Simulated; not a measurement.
Crystal: GdP.

```
Gd P
1.0
     0.00000    2.86994    2.86994
     2.86994    0.00000    2.86994
     2.86994    2.86994    0.00000
Gd P
1 1
Direct
  0.00000 0.00000 0.00000
  0.50000 0.50000 0.50000
```

The cell comes from a database or a generator and needn't be the stable form of this composition.

Program: an electronic-structure code. Alike in all runs: task band structure; potentials or basis all-electron LAPW, scalar-relativistic; spin collinear, ferromagnetic start; cell as given; k mesh 8 × 8 × 8; smearing fermi-dirac 0.05 eV; basis error allowed 0.001 eV/atom.

**Question.** Order these runs on this cell by their pressure, lowest first.
A. level LDA; cutoff (eV) 190
B. level r2SCAN; cutoff (eV) 189
C. level PBEsol; cutoff (eV) 189

**Answer.** A (-5.7 GPa), C (-3.6 GPa), B (0.1 GPa).

Caveats: an open f shell can end in a state above the lowest; a cell with one magnetic atom can't hold antiferromagnetic order, which such compounds often take.

Wall time of the runs with 2 atoms in the input: LDA band structure, 13 s; PBEsol band structure, 14 s; r2SCAN band structure, 25 s. They ran on 2 threads of Arm Neoverse V2. This isn't a like-for-like benchmark. The hosts were shared, and the program was a development build.
